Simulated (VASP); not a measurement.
Set up this calculation in VASP 6.6.1, as the native input.

```yaml
Task: relaxation of cell and atoms
Functional: revPBE
Dispersion: D3(BJ)
Potentials_or_basis: VASP PAW PBE potentials, release 64 (Tl_d, Cl)
Cutoff: 600 eV
k_mesh: 7 × 7 × 7
Occupations: fermi-dirac, width 0.05 eV
Spin: no spin polarisation
Further_INCAR_settings: ALGO = Normal; EDIFF = 1e-07; IBRION = 2; EDIFFG = -0.02; NSW = 40; ISIF = 3
```

The structure of TlCl lies in POSCAR:

```
TlCl
1.0
    0.0000000000      3.2195507644      3.2195507644
    3.2195507644      0.0000000000      3.2195507644
    3.2195507644      3.2195507644      0.0000000000
Tl Cl
1 1
Direct
    0.0000000000      0.0000000000      0.0000000000
    0.5000000000      0.5000000000      0.5000000000
```

The cell comes from a database or a generator and needn't be the stable form of this composition.

One way to write it, as run:

INCAR

```
SYSTEM = TlCl
  PREC = Accurate
  ENCUT = 600
  EDIFF = 1E-7
  ISMEAR = -1
  SIGMA = 0.05
  LREAL = .False.
  LASPH = .True.
  NELM = 60
  ALGO = Normal
  ISIF = 3
  LWAVE = .False.
  LCHARG = .False.
  GGA = RE
  IVDW = 12
  IBRION = 2
  NSW = 40
  EDIFFG = -0.02
```

KPOINTS

```
regular mesh
0
Gamma
  7 7 7
  0 0 0
```

Potentials or basis: VASP PAW PBE potentials, release 64 (Tl_d, Cl).

Run with:

```sh
$ cat potpaw_PBE.64/Tl_d/POTCAR potpaw_PBE.64/Cl/POTCAR > POTCAR
$ mpirun -np 1 vasp_std > vasp.out
```

It gave:

| Quantity | Value |
| --- | --- |
| Relaxed volume | 38.82 Å³/atom |
| Relaxed cell | a = 4.788 Å, b = 4.788 Å, c = 4.788 Å, α = 60.00°, β = 60.00°, γ = 60.00° |
| Space group after relaxing (to 0.05 Å) | Fm-3m (No. 225) |
| Energy gained by relaxing | 79.0 meV/atom |
| Ionic steps | 8 |
| Pressure after relaxing | 0.1 GPa |
| Band gap on the k mesh | 3.22 eV, direct |
| Dispersion energy per atom | -0.497 eV |

Caveat: the volume moved by over 15 % at a fixed basis, so the end points are rough; the PAW data sets were made with another functional, which shifts forces and pressure a little; spin-orbit coupling is left out, which as a rule narrows the gap of such compounds by several tenths of an eV; an odd mesh through Γ misses points on the zone boundary, where band edges often lie.

Wall time 71 s on 1 thread of AMD EPYC 9R45 96-Core Processor (Zen 5), with other jobs on the host, peak memory 0.21 GiB.
